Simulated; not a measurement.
# KNbF6: 41K NMR of the central transition

Cell: a Materials Project structure (computed, not necessarily an observed phase), atoms as given.

Space group P-4c2 (No. 116); a = 5.3531, c = 10.0604 Å.

```csv
site,Wyckoff,site symmetry,x,y,z
K,2d,-4..,0.5000,0.5000,0.5000
Nb,2a,2.22,0.0000,0.0000,0.2500
F5,4f,..2,0.7423,0.2577,0.2500
F9,8j,1,0.1714,0.1917,0.3858
```

One atom of each set is listed.

All values are calculated (DFT, PBE, plane waves and PAW, scalar-relativistic, 420 eV cutoff, Γ-centred 5×5×3 k-points, Fermi–Dirac smearing 0.02 eV), not measured.

41K has I = 3/2 and Q = 73.40 mb (Pyykkö 2018); at 23.5 T its Larmor frequency is ν₀ = 25.7 MHz. Only the quadrupole interaction is simulated: positions count from each site's isotropic chemical shift, and J coupling is left out, as are shift anisotropy and dipolar coupling, which fast spinning averages.

Question: What does the 41K spectrum (fast magic-angle spinning) show for each site?

Answer: 

| site | first shell | C_Q (MHz) | η | P_Q (MHz) | δ_QIS (ppm) | breadth (kHz) |
| --- | --- | --- | --- | --- | --- | --- |
| K | 8 F at 2.67–3.11 Å | 0.677 | 0.00 | 0.677 | -17.4 | 0.957 |

δ_QIS = −(ν_Q²/30ν₀²)[I(I+1) − 3/4](1 + η²/3) × 10⁶ ppm with ν_Q = 3|C_Q|/[2I(2I−1)]; it falls as 1/B₀² in ppm, and the breadth as 1/B₀ in kHz.

An axis of threefold or higher order runs through K, so V_zz lies along it and η is zero.

The largest force is 0.7 eV/Å, so the atoms aren't at the calculated equilibrium and relaxing them would move these values.

Time and hardware: the run behind this (16 atoms in its input) needed 37 s of wall time on one thread of Intel Xeon Platinum 8488C (Sapphire Rapids). Launch command: `dft run input.yaml --threads 1 --pin off --max-ram 2560MiB --backend cpu --events-out ev --progress --plain --runs-dir out`. The host was shared, and the program was a development build.
